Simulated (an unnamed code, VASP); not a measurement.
This is a calculation of Al for VASP 6.6.1.

The input INCAR:

```
ALGO = Normal
EDIFF = 1E-7
EDIFFG = -0.01
ENCUT = 600
GGA = RP
IBRION = 2
ISIF = 3
ISMEAR = -1
IVDW = 12
LASPH = T
LCHARG = F
LREAL = F
LWAVE = F
NELM = 100
NSW = 60
PREC = Accurate
SIGMA = 0.05
```

File KPOINTS:

```
k-points
0
Gamma
  11 11 11
```

POSCAR

```
Al
1.0
    0.0000000000      2.0248050000      2.0248050000
    2.0248050000      0.0000000000      2.0248050000
    2.0248050000      2.0248050000      0.0000000000
Al
1
Direct
    0.0000000000      0.0000000000      0.0000000000
```

Potentials or basis: VASP PAW PBE potentials, release 64 (Al).

Run with:

```console
$ cat potpaw_PBE.64/Al/POTCAR > POTCAR
$ mpirun -np 1 vasp_std > vasp.out
```

Question: Translate it to the unnamed code. Potentials there: unnamed-code PAW.

Answer: As run (the cutoff follows the program's own potentials):

The input input.yaml:

```yaml
crystal:
  lattice:
    - [0.0, 2.024805, 2.024805]
    - [2.024805, 0.0, 2.024805]
    - [2.024805, 2.024805, 0.0]
  atoms:
    - { symbol: Al, position: [0.0, 0.0, 0.0] }
hamiltonian:
  xc: rpbe
  pseudopotentials: { kind: paw }
  dispersion: d3bj
kpoints:
  mp_grid: { grid: [11, 11, 11] }
scf:
  occupations: { method: fermi_dirac, width: 0.05 }
output:
  forces: true
  stress: true
relax:
  f_tol: 0.01
  max_steps: 40
  cell: { stress_tol: 0.05 }
```

Potentials or basis: unnamed-code PAW.

Launch:

```sh
$ dft run input.yaml --threads 2 --pin off --max-ram 5632MiB --backend cpu --events-out ev --progress --plain --runs-dir out
```

Both were run:

|  | VASP | unnamed code | unnamed code less VASP |
| --- | --- | --- | --- |
| relaxed volume (Å³/atom) | 13.48 | 13.50 | +0.021 |
| relaxed cell length with the largest relative difference (Å) | 2.671 | 2.673 | +0.0014 |
| energy change over the relaxation (meV/atom) | -226 | -221 | +5.0 |

Caveats: the volume moved by over 15 %; the volume moved by -19 % from the deposited cell, more than functionals usually miss; the PAW data sets were made with another functional, which shifts forces and pressure a little (VASP); pairwise dispersion overbinds metals, which lowers pressure and volume (VASP); the plane-wave basis is chosen anew once the cell has moved, so the energies of steps on either side of that aren't comparable (unnamed code); the PAW data sets come from PBE, with cores solved anew for the run's functional, which leaves a small shift of forces and pressure (unnamed code).

Run times:

|  | VASP | unnamed code |
| --- | --- | --- |
| wall time | not given | 1.5 s |
| run on | 1 core | 2 threads |
| processor | AMD EPYC 7R43 (Zen 3) | Intel Xeon 6975P-C (Granite Rapids) |
| launch command | `mpirun -np 1 vasp_std > vasp.out` | `dft run input.yaml --threads 2 --pin off --max-ram 5632MiB --backend cpu --events-out ev --progress --plain --runs-dir out` |

Each run was timed once on a shared host, so it is rough. The unnamed code's time covers its whole relaxation, of 8 steps. The unnamed code was a development build.
